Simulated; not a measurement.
**Strain response of Ti$_{2}$Sn**

All numbers below come from an electronic-structure code, DFT PBEsol, scalar-relativistic, plane waves, PAW. Settings: 420 eV cutoff, 12×12×6 k-mesh, Gaussian smearing of 0.10 eV, no spin polarisation.

Reference structure (relaxed):

```yaml
crystal:
  lattice:
    - [4.69311, 0.00000, 0.00000]
    - [-2.34655, 4.06435, 0.00000]
    - [0.00000, 0.00000, 5.56542]
  atoms:
    - { symbol: Ti, position: [0.33333, 0.66667, 0.75000] }
    - { symbol: Ti, position: [0.66667, 0.33333, 0.25000] }
    - { symbol: Ti, position: [0.00000, 0.00000, 0.00000] }
    - { symbol: Ti, position: [0.00000, 0.00000, 0.50000] }
    - { symbol: Sn, position: [0.33333, 0.66667, 0.25000] }
    - { symbol: Sn, position: [0.66667, 0.33333, 0.75000] }
```

Deformation: biaxial strain in the a-b plane, with the length and tilt of c and the atoms relaxed, all within the symmetry that the strain leaves. Energies are extrapolated to zero smearing.

```csv
strain (%),ΔE (meV/atom),a (Å),b (Å),c (Å)
-3.0,34.8,4.552,4.552,5.630
-2.0,15.0,4.599,4.599,5.607
-1.0,3.6,4.646,4.646,5.585
+0.0,0.0,4.693,4.693,5.565
+1.0,3.5,4.740,4.740,5.547
+2.0,13.5,4.787,4.787,5.530
+3.0,29.5,4.834,4.834,5.514
```

What stiffness (1/V) d²E/dε² at zero strain does a cubic fit over all points give?

A cubic fit gives (1/V) d²E/dε² = 647 GPa at zero strain (twice the biaxial modulus).

How does the free axis c answer a small strain?

Between the innermost points its strain is -0.34 times the applied one.

Wall time of the runs with 6 atoms in the input, where recorded: PBEsol single point, 19 s on one thread of Arm Neoverse V1; PBEsol cell relaxation (6 runs), 80 s to 2 min each on one thread of Intel Xeon Platinum 8488C (Sapphire Rapids). Each time covers all that its run computed. The hosts were shared with other jobs. The program was a development build.
